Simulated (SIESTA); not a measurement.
**MoPt2 under changes of volume**

One of the cells (14.771 Å³/atom); the others are scaled copies at fixed shape and fractional positions:

```
Pt Mo
1.0
    -1.37400    1.95750    4.11900
     1.37400   -1.95750    4.11900
     1.37400    1.95750   -4.11900
Pt Mo
2 1
Direct
  0.35300 0.35300 0.00000
  0.64700 0.64700 0.00000
  0.00000 0.00000 0.00000
```

```yaml
Program: SIESTA 5.4.2
Functional: LDA
Potentials_or_basis: PseudoDojo 0.4 standard (LDA files)
Basis: DZP (energy shift 0.003 Ry; two zetas on semicore shells)
Grid_cutoff: 800 Ry
Energy_shift: 0.003 Ry
k_mesh: 12 × 12 × 12
Occupations: fermi-dirac, width 0.05 eV
Spin: no spin polarisation
```

```tsv
volume (Å³/atom)	energy over the lowest point (meV/atom)	pressure (GPa)	largest force (eV/Å)
13.885	144.87	37.3	7.280
14.180	85.34	27.5	6.733
14.476	42.81	18.8	6.218
14.771	15.46	11.0	5.734
15.067	?	?	?
15.362	0.00	-2.0	4.877
15.658	8.90	-7.5	4.485
```

Problem. What does the run at 15.067 Å³/atom give?

Solution. Energy over the lowest point 1.71 meV/atom; pressure 4.1 GPa; largest force 5.289 eV/Å.

Worked out: A Birch-Murnaghan fit of order 3 (a polynomial in V^(-2/3)) to the other rows has its minimum at 15.26 Å³/atom with B0 = V·E''(V) = 311 GPa and B' = 5.1 at fixed shape and positions, which overstates the stiffness. It gives 1.72 meV/atom at 15.067 Å³/atom, against the run's 1.71, and -dE/dV = 4.1 GPa, against 4.1.

Energies are extrapolated to zero smearing.

Caveats: short orbitals over semicore shells can move pressures by several GPa; the basis of atomic orbitals isn't converged, which shifts pressures, moduli and gaps; forces of over 1 eV/Å show positions far from the minimum, so gaps and moduli don't describe the material at rest.

Time and hardware: 7 timed runs behind this (LDA single point; inputs of 3 atoms) needed 3.8 to 4.4 min of wall time each (median 4 min), on one thread of Intel Xeon Platinum 8488C (Sapphire Rapids). Launch command of the longest: `siesta MoPt2.fdf > MoPt2.out 2>&1`. The hosts were shared, so the times are rough.
